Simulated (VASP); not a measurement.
# Optical spectrum of independent particles for 6 systems

r2SCAN, independent-particle dielectric function, VASP 6.6.1. Cutoff, mesh and other numerical settings are chosen for each system.

| System | Space group | k mesh | ε at zero frequency, electronic | Direct gap on the mesh (eV) |
|---|---|---|---|---|
| Li₂Se | Fm-3m | 10 × 10 × 10 | 4.20 | 4.14 |
| ZrSe₂ | P-3m1 | 10 × 10 × 6 | ? | ? |
| MoSe₂ | P6_3/mmc | 8 × 8 × 2 | 13.73 | 1.75 |
| SnSe₂ | P-3m1 | 6 × 6 × 4 | 10.16 | 1.53 |
| PbSe | Fmm2 | 4 × 4 × 4 | 6.92 | 1.98 |
| PbSe | Cmcm | 4 × 4 × 4 | 13.78 | 1.73 |

What does the same calculation give for ZrSe₂?

## Answer

ε at zero frequency, electronic: 11.54; Direct gap on the mesh (eV): 1.35.

Limits: The pull between electron and hole is left out; ε is a mean over the tensor's diagonal, which can differ by direction outside cubic crystals; the onset follows the functional's gap, which semilocal functionals make too small; spin-orbit coupling is left out, which matters most with heavy elements; the meshes are coarse for spectra: peaks stand apart that denser ones merge, and ε at zero frequency can come out too high, most of all with small gaps.

## Input for ZrSe₂ (P-3m1)

INCAR:
```
  PREC = Accurate
  ENCUT = 270
  ISMEAR = 0
  SIGMA = 0.02
  EDIFF = 1E-7
  LASPH = T
  KPAR = 4
  LWAVE = T
  LCHARG = F
  LOPTICS = T
  ALGO = Normal
  NBANDS = 32
  NEDOS = 2000
  CSHIFT = 0.1
  METAGGA = R2SCAN
  LMIXTAU = T
```

KPOINTS:
```
k-points
0
Gamma
  10 10 6
```

POSCAR:
```
ZrSe2
1.0
    3.7980000000      0.0000000000      0.0000000000
   -1.8990000000      3.2891644836      0.0000000000
    0.0000000000      0.0000000000      6.1920000000
Zr Se
1 2
Direct
    0.0000000000      0.0000000000      0.0000000000
    0.6666666667      0.3333333333      0.7500000000
    0.3333333333      0.6666666667      0.2500000000
```

Commands:
```
cat potpaw_PBE.64/Zr_sv/POTCAR potpaw_PBE.64/Se/POTCAR > POTCAR
mpirun -np 4 vasp_std > vasp.out
```

Run times: 6 timed runs behind this (inputs of 3 to 6 atoms) needed 22 s to 3.9 min of wall time each (median 99 s), on 4 MPI ranks of various AMD EPYC and Intel Xeon processors. The hosts were shared with other jobs, which can slow a run.
